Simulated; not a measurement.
**SrN2: response to strain**

SrN2 is deformed so: zz strain of -1 %. What stress and forces result, by LAPW, PAW and all-electron datasets made for the crystal?

Program: an electronic-structure code. Level of theory: DFT PBEsol, scalar-relativistic. These are calculated values, not measurements.

### 1 Starting point

It takes space group I4/mmm (No. 139, tetragonal). The conventional cell has a = 3.812 Å, b = 3.812 Å, c = 6.283 Å, α = 90.00°, β = 90.00°, γ = 90.00°. Sr (site symmetry 4/mmm) has 10 N at 2.53 to 2.76 Å as nearest neighbours. N (site symmetry 4mm) has 1 N at 1.23 Å as nearest neighbours.

As a file:

```xyz
3
Lattice="-1.9060 1.9060 3.1413 1.9060 -1.9060 3.1413 1.9060 1.9060 -3.1413" Properties=species:S:1:pos:R:3 pbc="T T T"
Sr    0.0000    0.0000    0.0000
N     0.0000    0.0000    2.5281
N     0.0000    0.0000    3.7545
```

Atoms are numbered in the order of the input: Sr1, N2, N3.

### 2 The deformed structure

Space group I4/mmm before, I4/mmm after.

### 3 LAPW, all electrons

Input file input.yaml:

```yaml
crystal:
  lattice:
    - [-1.90595, 1.90595, 3.109887]
    - [1.90595, -1.90595, 3.109887]
    - [1.90595, 1.90595, -3.109887]
  atoms:
    - { symbol: Sr, position: [0.0, 0.0, 0.0] }
    - { symbol: "N", position: [0.4024, 0.4024, 0.0] }
    - { symbol: "N", position: [0.5976, 0.5976, 0.0] }
kpoints:
  mp_grid: { grid: [11, 11, 11] }
  band_path:
    path:
      - [0.0, 0.0, 0.0]
      - [0.0, 0.0, 0.5]
      - [0.25, 0.25, 0.25]
      - [0.0, 0.5, 0.0]
      - [0.0, 0.0, 0.0]
      - [0.5, 0.5, -0.5]
      - [0.3439017741, 0.6560982259, -0.3439017741]
      - [-0.3439017741, 0.3439017741, 0.3439017741]
      - [0.0, 0.0, 0.0]
    npoints: 5
scf:
  occupations: { method: fermi_dirac, width: 0.01 }
hamiltonian:
  xc: pbesol
  pseudopotentials: { kind: all_electron, lapw: { basis_error: 0.0005 } }
output:
  forces: true
  stress: true
  eigenvalues: true
```

Started as:

```console
$ dft run input.yaml --threads 1 --pin off --max-ram 4096MiB --backend cpu --events-out ev --progress --plain --runs-dir out
```

Output (excerpt; [...] marks lines left out):

```text
LAPW: plane waves up to 15.093 Å⁻¹, error target 5.0e-4 eV per atom; small_component_spin mean_spin; N in spheres of 0.607 Å, 7 of its electrons in bands, Dirac shells []; Sr in spheres of 0.813 Å, 28 of its electrons in bands, Dirac shells []
[...]
Pseudopotentials: kind: all_electron
Pseudopotential: Sr, LAPW, valence charge 28, Koelling and Harmon's equation, gaussian nucleus
Pseudopotential: N, LAPW, valence charge 7, Koelling and Harmon's equation, gaussian nucleus
Functional definition: PBEsol
[...]
Crystal: 3 atoms, lattice volume = 45.188 Å³
Basis set: ecut = 867.8989396587915 eV, 2647 PW (Γ), exchange–correlation at level 2
Bands: 26, of which v1, the nominal top of the filled ones, is band 21 counted from 1 (20 counted from 0)
Symmetry: 16 space group operations
Space group: I4/mmm (ITA 139), of the structure as read, at distance tolerance 3.6e-5 Å
k-points: 126 of 1331
[...]
SCF iter   1: F=—  HF=-89439.369326 eV  |F-HF|=—  |Δ(HF+E_count)|=         —  Δρ=8.10e-2  dr2=3.61e0  ethr=8.54e-3  ⟨swp⟩=2.0  Hψ=20797  notcnv=0
[...]
the basis was enlarged: its passes take 92.2 KiB over the memory plan, 1 of 1 planned eigensolver slots
[...]
SCF iter   9: F=-89438.159098 eV  HF=-89438.159098 eV  |F-HF|=1.56e-8  |Δ(HF+E_count)|=   2.87e-7  Δρ=7.71e-6  dr2=3.23e-8  ethr=1.03e-9  ⟨swp⟩=3.0  Hψ=8822  notcnv=0
[...]
NSCF: frozen V_eff on 41 k-points
SCF converged after 9 iterations
Free energy (F): -89438.159098 eV
[...]
E sigma→0 (E₀):  -89438.158902 eV
Entropy (-TS):   -0.000393 eV (-0.131 meV/atom)
Fermi energy:    10.938405 eV
[...]
--- Forces (eV/Å), atoms counted from 1 ---
  atom   1  Sr    -0.00000000     0.00000000    -0.00000000
  atom   2  N      0.00000000     0.00000000    -2.09325712
  atom   3  N      0.00000000    -0.00000000     2.09325712
[...]
--- Stress (GPa, compression-positive) ---
       -1.605473       0.000000       0.000000
        0.000000      -1.605473       0.000000
        0.000000       0.000000       6.696311
  P = ⅓ Tr σ = 1.1618 GPa (11.618 kbar)
--- Band table (eV; the first three rows and the last of 126) ---
  k-point 0: bands = ["-366.1554", "-366.1445", "-316.4801", "-239.0968", "-239.0968", "-239.0486", "-111.3035", "-111.3014", "-111.2641", "-111.2641", "-111.2570", "-24.3957", "-11.5811", "-6.4116", "-6.4116", "-6.2526", "0.9569", "3.0926", "4.2597", "4.2597", "9.8861", "9.8861", [...]
[...]
```

Run time: 3.9 min. Hardware: 1 thread of Arm Neoverse V1, shared host; peak memory 1.7 GiB.

In short: pressure 1.16 GPa; no gap; largest force 2.093 eV/Å.

### 4 Frozen-core PAW

Input file input.yaml:

```yaml
crystal:
  lattice:
    - [-1.90595, 1.90595, 3.109887]
    - [1.90595, -1.90595, 3.109887]
    - [1.90595, 1.90595, -3.109887]
  atoms:
    - { symbol: Sr, position: [0.0, 0.0, 0.0] }
    - { symbol: "N", position: [0.4024, 0.4024, 0.0] }
    - { symbol: "N", position: [0.5976, 0.5976, 0.0] }
kpoints:
  mp_grid: { grid: [11, 11, 11] }
scf:
  occupations: { method: fermi_dirac, width: 0.01 }
hamiltonian:
  xc: pbesol
  pseudopotentials: { kind: paw }
output:
  forces: true
  stress: true
  eigenvalues: true
  efg: { contact_densities: true }
```

Started as:

```console
$ dft run input.yaml --threads 1 --pin off --max-ram 4096MiB --backend cpu --events-out ev --progress --plain --runs-dir out
```

Output (excerpt; [...] marks lines left out):

```text
Sr: output.efg is read without spin–orbit coupling, which moves field gradients at and beside such atoms by some per cent and up to a factor of two; PAW files take it under magnetization.noncollinear and magnetization.spin_orbit
[...]
Pseudopotentials: kind: paw
Pseudopotential: Sr, paw, valence charge 10, recommended cutoff 420 eV (normal)
Pseudopotential: N, paw, valence charge 5, recommended cutoff 420 eV (normal)
[... 1 set-up line as earlier in the session ...]
[...]
Crystal: 3 atoms, lattice volume = 45.188 Å³
Basis set: ecut = 420 eV, 895 PW (Γ), exchange–correlation on 60×60×60 points (8 copies of the dense FFT grid, shifted against one another)
Bands: 14, of which v1, the nominal top of the filled ones, is band 10 counted from 1 (9 counted from 0)
[... 2 set-up lines as earlier in the session ...]
k-points: 126 of 1331
[...]
--- Stress (GPa, compression-positive) ---
       -1.630139       0.000000       0.000000
        0.000000      -1.630139      -0.000000
        0.000000       0.000000       6.574941
  P = ⅓ Tr σ = 1.1049 GPa (11.049 kbar)
--- PAW observables at the nuclei: V_zz in 10²¹ V/m², potentials from the cell's mean, atoms counted from 1 ---
  atom   1  Sr V_zz =   -11.851798   η = 0.0000   by run symmetry: allowed
            electrostatic potential = -5509.923679 V   contact ρ = 400375.916089 e/Å³
  atom   2  N  V_zz =    -1.910628   η = 0.0000   by run symmetry: allowed
            electrostatic potential = -514.054036 V   contact ρ = 1407.047916 e/Å³
  atom   3  N  V_zz =    -1.910628   η = 0.0000   by run symmetry: allowed
            electrostatic potential = -514.054036 V   contact ρ = 1407.047916 e/Å³
--- Band table (eV; the first three rows and the last of 126) ---
  k-point 0: bands = ["-25.5399", "-12.7061", "-7.5554", "-7.5554", "-7.3959", "-0.1803", "1.9472", "3.1163", "3.1163", "8.7455", "8.7455", "11.7152", "11.8970", "14.3259"]
[...]
```

It took 5.8 s on 1 thread of Arm Neoverse V1, shared host; peak memory 0.38 GiB.

In short: pressure 1.10 GPa; no gap; largest force 2.061 eV/Å; Vzz Sr1 -11.85 (η = 0.00), N2 -1.91 (η = 0.00) (10²¹ V/m²).

### 5 Datasets made for this crystal

Edit input.yaml of step 4 so:

```diff
@@ -15,3 +15,3 @@
   xc: pbesol
-  pseudopotentials: { kind: paw }
+  pseudopotentials: { kind: all_electron, datasets: crystal }
 output:
```

Started as:

```console
$ dft run input.yaml --threads 1 --pin off --max-ram 4096MiB --backend cpu --events-out ev --progress --plain --runs-dir out
```

Output (excerpt; [...] marks lines left out):

```text
[...]
Sr: output.efg is read without spin–orbit coupling, which moves field gradients at and beside such atoms by some per cent and up to a factor of two; PAW files take it under magnetization.noncollinear and magnetization.spin_orbit
[...]
[... 1 set-up line as earlier in the session ...]
Pseudopotential: Sr, paw, valence charge 10, recommended cutoff 900 eV (normal), Koelling and Harmon's equation, gaussian nucleus
Pseudopotential: N, paw, valence charge 5, recommended cutoff 900 eV (normal), Koelling and Harmon's equation, gaussian nucleus
[... 1 set-up line as earlier in the session ...]
[...]
Crystal: 3 atoms, lattice volume = 45.188 Å³
Basis set: ecut = 900 eV, 2743 PW (Γ), exchange–correlation on 90×90×90 points (8 copies of the dense FFT grid, shifted against one another)
Bands: 14, of which v1, the nominal top of the filled ones, is band 10 counted from 1 (9 counted from 0)
[... 1 set-up line as earlier in the session ...]
[...]
--- Stress (GPa, compression-positive) ---
       -1.605248       0.000000       0.000000
        0.000000      -1.605248      -0.000000
        0.000000       0.000000       6.697684
  P = ⅓ Tr σ = 1.1624 GPa (11.624 kbar)
--- PAW observables at the nuclei: V_zz in 10²¹ V/m², potentials from the cell's mean, atoms counted from 1 ---
  atom   1  Sr V_zz =   -11.681235   η = 0.0000   by run symmetry: allowed
            electrostatic potential = -5508.032336 V   contact ρ = 400442.196090 e/Å³
  atom   2  N  V_zz =    -2.164383   η = 0.0000   by run symmetry: allowed
            electrostatic potential = -513.232281 V   contact ρ = 1407.260853 e/Å³
  atom   3  N  V_zz =    -2.164383   η = 0.0000   by run symmetry: allowed
            electrostatic potential = -513.232281 V   contact ρ = 1407.260853 e/Å³
--- Band table (eV; the first three rows and the last of 126) ---
  k-point 0: bands = ["-24.3958", "-11.5812", "-6.4117", "-6.4117", "-6.2528", "0.9568", "3.0926", "4.2597", "4.2597", "9.8861", "9.8861", "12.8570"]
[...]
```

It took 49 s on 1 thread of Arm Neoverse V1, shared host; peak memory 1.2 GiB.

In short: pressure 1.16 GPa; no gap; largest force 2.093 eV/Å; Vzz Sr1 -11.68 (η = 0.00), N2 -2.16 (η = 0.00) (10²¹ V/m²).

### 6 Stress and forces compared

Stress (GPa, compression positive):

```csv
method,xx,yy,zz,yz,xz,xy
LAPW,-1.61,-1.61,6.70,0.00,0.00,0.00
PAW,-1.63,-1.63,6.57,0.00,0.00,0.00
crystal datasets,-1.61,-1.61,6.70,0.00,0.00,0.00
```

Forces (eV/Å):

```
atom  LAPW x  LAPW y  LAPW z  PAW x  PAW y   PAW z  crystal datasets x  crystal datasets y  crystal datasets z
 Sr1   0.000   0.000   0.000  0.000  0.000   0.000               0.000               0.000               0.000
  N2   0.000   0.000  -2.093  0.000  0.000  -2.061               0.000               0.000              -2.093
  N3   0.000   0.000   2.093  0.000  0.000   2.061               0.000               0.000               2.093
```

| method | pressure (GPa) | largest force (eV/Å) | Vzz Sr1 (10²¹ V/m²) | Vzz N2 (10²¹ V/m²) | SCF cycles, all passes |
| --- | --- | --- | --- | --- | --- |
| LAPW | 1.16 | 2.093 | – | – | 9 |
| PAW | 1.10 | 2.061 | -11.85 | -1.91 | 6 |
| crystal datasets | 1.16 | 2.093 | -11.68 | -2.16 | 9 |

### 7 Outcome

| quantity | value |
| --- | --- |
| pressure | LAPW 1.16, PAW 1.10, crystal datasets 1.16 GPa |
| largest shear or deviatoric stress (LAPW) | 5.53 GPa |

The largest part of the stress beyond the pressure is 5.53 GPa in size, in the zz component; the atoms are carried along and not relaxed. No run of the undeformed cell stands beside it, so the pressure holds what the given cell had before the change. PAW: stress within 0.12 GPa of LAPW, forces within 32 meV/Å. Crystal datasets: stress within 0.01 GPa of LAPW, forces within 1 meV/Å.
